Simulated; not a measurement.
Input deck for the program, then the block of the output on the nuclei.

The cell is a Materials Project structure (computed, not necessarily an observed phase), taken as it stands.

```yaml
crystal:
  lattice:
    - [5.075549, 0.0, 0.0]
    - [0.0, 6.893398, 0.0]
    - [-0.053507, 0.0, 9.17128]
  atoms:
    - { symbol: Li, position: [0.216614, 0.951077, 0.783308] }
    - { symbol: Li, position: [0.216614, 0.548923, 0.783308] }
    - { symbol: Li, position: [0.783386, 0.451077, 0.216692] }
    - { symbol: Li, position: [0.783386, 0.048923, 0.216692] }
    - { symbol: Bi, position: [0.76281, 0.25, 0.633707] }
    - { symbol: Bi, position: [0.23719, 0.75, 0.366293] }
    - { symbol: P, position: [0.737028, 0.75, 0.604589] }
    - { symbol: P, position: [0.262972, 0.25, 0.395411] }
    - { symbol: C, position: [0.74116, 0.25, 0.931956] }
    - { symbol: C, position: [0.25884, 0.75, 0.068044] }
    - { symbol: O, position: [0.264443, 0.75, 0.930635] }
    - { symbol: O, position: [0.965285, 0.25, 0.85907] }
    - { symbol: O, position: [0.525242, 0.25, 0.851082] }
    - { symbol: O, position: [0.882122, 0.929359, 0.670369] }
    - { symbol: O, position: [0.882122, 0.570641, 0.670369] }
    - { symbol: O, position: [0.23224, 0.25, 0.566086] }
    - { symbol: O, position: [0.440917, 0.75, 0.639759] }
    - { symbol: O, position: [0.559083, 0.25, 0.360241] }
    - { symbol: O, position: [0.76776, 0.75, 0.433914] }
    - { symbol: O, position: [0.117878, 0.429359, 0.329631] }
    - { symbol: O, position: [0.117878, 0.070641, 0.329631] }
    - { symbol: O, position: [0.474758, 0.75, 0.148918] }
    - { symbol: O, position: [0.034715, 0.75, 0.14093] }
    - { symbol: O, position: [0.735557, 0.25, 0.069365] }
kpoints:
  mp_grid: { grid: [5, 4, 3] }
scf:
  occupations: { method: fermi_dirac, width: 0.02 }
hamiltonian:
  xc: pbe
  pseudopotentials: { kind: paw }
output:
  forces: true
  stress: true
  populations: true
  efg:
    quadrupole_moments_barn: { Li: -0.0401, Bi: -0.516, O: -0.02558 }
    contact_densities: true
  write_density: true
  write_potential: true
  elf: true
  volumetric_format: npy
```

```sh
dft run input.yaml --threads 1 --pin off --max-ram 2560MiB --backend cpu --events-out ev --progress --plain --runs-dir out
```

Of the output, the block on the nuclei alone is shown; the set-up, the SCF iterations, energies, forces and stress are cut. One atom of each set with nearly equal values is shown.

```
--- PAW observables at the nuclei: V_zz in 10²¹ V/m², potentials from the cell's mean, atoms counted from 1 ---
  atom   1  Li V_zz =    -0.126409   η = 0.3621   by run symmetry: allowed   C_q = +0.1226 MHz
            electrostatic potential = -167.556355 V   contact ρ = 94.331770 e/Å³
  atom   5  Bi V_zz =   -21.921354   η = 0.1237   by run symmetry: allowed   C_q = +273.5089 MHz
            electrostatic potential = -17822.768494 V   contact ρ = 17906883.727017 e/Å³
  atom   7  P  V_zz =    -1.409537   η = 0.2250   by run symmetry: allowed
            electrostatic potential = -1488.416690 V   contact ρ = 16008.159839 e/Å³
  atom   9  C  V_zz =    +2.643433   η = 0.2797   by run symmetry: allowed
            electrostatic potential = -408.548677 V   contact ρ = 867.265178 e/Å³
  atom  11  O  V_zz =   -12.976187   η = 0.8120   by run symmetry: allowed   C_q = +8.0261 MHz
            electrostatic potential = -619.924974 V   contact ρ = 2155.703944 e/Å³
  atom  12  O  V_zz =   +11.076199   η = 0.2730   by run symmetry: allowed   C_q = -6.8509 MHz
            electrostatic potential = -619.630271 V   contact ρ = 2157.996951 e/Å³
  atom  13  O  V_zz =   +10.810643   η = 0.4746   by run symmetry: allowed   C_q = -6.6866 MHz
            electrostatic potential = -619.646916 V   contact ρ = 2158.159652 e/Å³
  atom  14  O  V_zz =    +8.858573   η = 0.5467   by run symmetry: allowed   C_q = -5.4792 MHz
            electrostatic potential = -619.803352 V   contact ρ = 2156.674538 e/Å³
  atom  16  O  V_zz =    +7.549735   η = 0.8279   by run symmetry: allowed   C_q = -4.6697 MHz
            electrostatic potential = -619.801415 V   contact ρ = 2157.693250 e/Å³
  atom  17  O  V_zz =    +8.008766   η = 0.1039   by run symmetry: allowed   C_q = -4.9536 MHz
            electrostatic potential = -620.105436 V   contact ρ = 2157.029530 e/Å³
```

The run took 99 s of wall time (99 s of CPU time) and 0.92 GiB at its peak, on 1 thread of Arm Neoverse V1 (aarch64; 8 cores open to the job, memory cap 2.5 GiB, no GPU), a shared host with a load of 0.6 a core.

The largest force is 0.3 eV/Å, so the atoms aren't at the calculated equilibrium and relaxing them would move these values. Spin–orbit coupling is left out, which by the program's warning shifts gradients at and beside heavy atoms such as Bi by some per cent, and by up to a factor of two. With these PAW files V_zz is typically within 2 to 3 % of all-electron values, but misses above 10 % occur on Li.
